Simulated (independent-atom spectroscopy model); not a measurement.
**Microprobe k-ratios of Te₂Rh**

Material: Te₂Rh, density 8.26 g/cm³ (from a cell in the Crystallography Open Database). k-ratios are calculated against notional pure-element standards by Monte Carlo with 8000 tracks; absorption is included, secondary fluorescence is not, and H to Be give no line.

Beam 25 keV at normal incidence, take-off angle 40°.

| line | mass share (%) | k-ratio | k / mass fraction | escaping fraction | mean depth (nm) |
| --- | --- | --- | --- | --- | --- |
| Te Lα | 71.3 | 0.607 | 0.85 | 0.69 | 480 |
| Rh Lα | 28.7 | 0.269 | 0.94 | 0.64 | 500 |

Run: 0.92 s of CPU time on 1 thread of Intel(R) Xeon(R) Processor @ 2.60GHz (shared host), peak memory 0.87 GiB. The time includes the standards where they had not yet been cached.
